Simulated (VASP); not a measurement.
Runs of VASP 6.6.1 on BP. The structure is hexagonal, space group P6_3mc (No. 186). Conventional cell: a = 3.188 Å, b = 3.188 Å, c = 5.290 Å, α = 90.00°, β = 90.00°, γ = 120.00°. B (site symmetry 3m) is surrounded by 4 P at 1.96 to 1.98 Å. P (site symmetry 3m) has 4 B at 1.96 to 1.98 Å as nearest neighbours. Measurements of this composition are mostly on another form, of space group No. 216.

```tsv
task	cell	k mesh	cutoff (eV)	smearing	gap on the mesh (eV)	pressure (GPa)
single point	P6_3mc, 11.64 Å³/atom	6 × 6 × 4	520	gaussian 0.1 eV	(a)	1.5
single point	strain along c alone, the other axes held, atoms relaxed: +1.0 %	12 × 12 × 6	520	gaussian 0.02 eV	(b)	-1.8
single point	P6_3mc, 11.76 Å³/atom	12 × 12 × 6	520	gaussian 0.02 eV	1.07	-0.2
relaxation of cell and atoms	relaxed	12 × 12 × 6	600	gaussian 0.02 eV	1.07	0.0
single point	P6_3mc, 12.11 Å³/atom	12 × 12 × 6	520	gaussian 0.02 eV	1.10	-4.7
```

Alike in all rows: level PBE; potentials or basis VASP PAW PBE potentials, release 64 (B, P); no spin polarisation.

Task: Fill in the values left out.

Result: (a) 1.02; (b) 1.08.

A k mesh can miss the band edges.

Wall times with 4 atoms in the input: PBE single point (4 runs), 24 to 75 s each; PBE cell relaxation, 3.2 min. They ran on one MPI rank of AMD EPYC 7R43 (Zen 3). Launch command: `mpirun -np 1 vasp_std > vasp.out`. The times give a sense of scale, and aren't a controlled comparison. The hosts were shared with other jobs.
